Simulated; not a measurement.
**InAs: symmetry broken, then relaxed**

Level of theory: DFT PBEsol, scalar-relativistic, plane waves, PAW. The runs took a 420 eV cutoff, a Γ-centred 10×10×10 mesh and Gaussian smearing (0.15 eV). No spin polarisation. Energies are free energies at this smearing, counted from the undisturbed cell; pressure is positive in compression.

The starting cell (relaxed at this level):

```
In As
1.0
     0.00000    3.04373    3.04373
     3.04373    0.00000    3.04373
     3.04373    3.04373    0.00000
In As
1 1
Direct
  0.00000 0.00000 0.00000
  0.75000 0.75000 0.75000
```

The atoms are displaced (Å, in the unstrained cell):

```
atom ux uy uz
 In1   0.020   0.010   0.172
 As2  -0.020  -0.010  -0.172
```

The cell is strained by (-0.0195, -0.0065, -0.0281, 0.0897, -0.0724, 0.1455) (xx, yy, zz, yz, xz, xy; engineering shear). The atoms are then relaxed in that fixed cell.

Problem. How much of the energy do the atoms recover?

Solution. The disturbance cost 842.0 meV/atom, and 118.5 meV/atom remain in the strained cell. The final space group reads P1 (tolerance 0.05 Å).

Final structure:

```xyz
2
Lattice="0.1113 3.1604 3.0946 2.8741 0.3579 2.8480 3.2057 3.2454 0.0263" Properties=species:S:1:pos:R:3 pbc="T T T"
In    2.8133    0.4100    2.7568
As    4.7042    5.0207    4.5680
```

The relaxation, step by step (energy from the first step):

```csv
step,ΔE (meV/atom),largest force component (eV/Å),pressure (GPa)
1,0.0,4.852,n/a
2,-675.4,1.206,n/a
3,-719.9,0.262,n/a
4,-723.5,0.004,n/a
5,-723.5,0.004,n/a
```

Frames along the relaxation (Å, eV/Å):

```xyz
2
Lattice="0.111 3.160 3.095 2.874 0.358 2.848 3.206 3.245 0.026" Properties=species:S:1:pos:R:3:forces:R:3 pbc="T T T" step=1
In    0.014    0.019    0.166   -3.145    3.331   -4.852
As    4.630    5.054    4.310    3.145   -3.331    4.852
2
Lattice="0.111 3.160 3.095 2.874 0.358 2.848 3.206 3.245 0.026" Properties=species:S:1:pos:R:3:forces:R:3 pbc="T T T" step=2
In   -0.036    0.061   -0.017   -0.348    0.053   -1.205
As    4.679    5.012    4.494    0.348   -0.053    1.206
2
Lattice="0.111 3.160 3.095 2.874 0.358 2.848 3.206 3.245 0.026" Properties=species:S:1:pos:R:3:forces:R:3 pbc="T T T" step=3
In   -0.062    0.035   -0.105    0.035    0.262    0.202
As    4.705    5.038    4.582   -0.034   -0.262   -0.202
2
Lattice="0.111 3.160 3.095 2.874 0.358 2.848 3.206 3.245 0.026" Properties=species:S:1:pos:R:3:forces:R:3 pbc="T T T" step=4
In   -0.061    0.052   -0.091    0.004   -0.004   -0.003
As    4.704    5.021    4.568   -0.004    0.004    0.003
2
Lattice="0.111 3.160 3.095 2.874 0.358 2.848 3.206 3.245 0.026" Properties=species:S:1:pos:R:3:forces:R:3 pbc="T T T" step=5
In   -0.061    0.052   -0.091    0.004   -0.004   -0.003
As    4.704    5.021    4.568   -0.004    0.004    0.003
```

Cost: 3 runs of about 5.7 core-minutes in all, on Arm Neoverse V1 (shared hosts).